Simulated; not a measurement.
Runs of the program on MnHg. Symmetry: Pm-3m, No. 221, cubic system. The conventional cell has a = 3.315 Å, b = 3.315 Å, c = 3.315 Å, α = 90.00°, β = 90.00°, γ = 90.00°. Hg (site symmetry m-3m) has 8 Mn at 2.87 Å as nearest neighbours. Mn (site symmetry m-3m) has 8 Hg at 2.87 Å as nearest neighbours.

| spin | fixed moment (μB) | pressure (GPa) | moment (μB) |
| --- | --- | --- | --- |
| collinear, ferromagnetic start | 6.0 | (a) | 6.00 |
| collinear, ferromagnetic start | 8.0 | 53.4 | 8.00 |
| collinear, ferromagnetic start | 5.0 | 9.8 | 5.00 |
| collinear, ferromagnetic start | 4.0 | 1.2 | 4.00 |
| collinear, program default start | 0.0 | -15.0 | 0.00 |

Alike in all rows: task single point; level PBE; potentials or basis built-in PAW; cell as given; k mesh 7 × 7 × 7; cutoff (eV) 420; smearing fermi-dirac 0.05 eV.

Task: Estimate the missing entries.

Result: (a) 22.7.

Caveats: the total moment is fixed, so each spin has its own Fermi level; the thresholds are loose for stress; the pressure on the cell as given is tens of GPa (some runs).

Time and hardware: 5 timed runs behind this (PBE single point; inputs of 2 atoms) took 0.52 to 0.7 s of wall time each (median 0.66 s), on 2 threads of Intel Xeon Platinum 8488C (Sapphire Rapids). The hosts were shared, so the times are rough. The program was a development build.
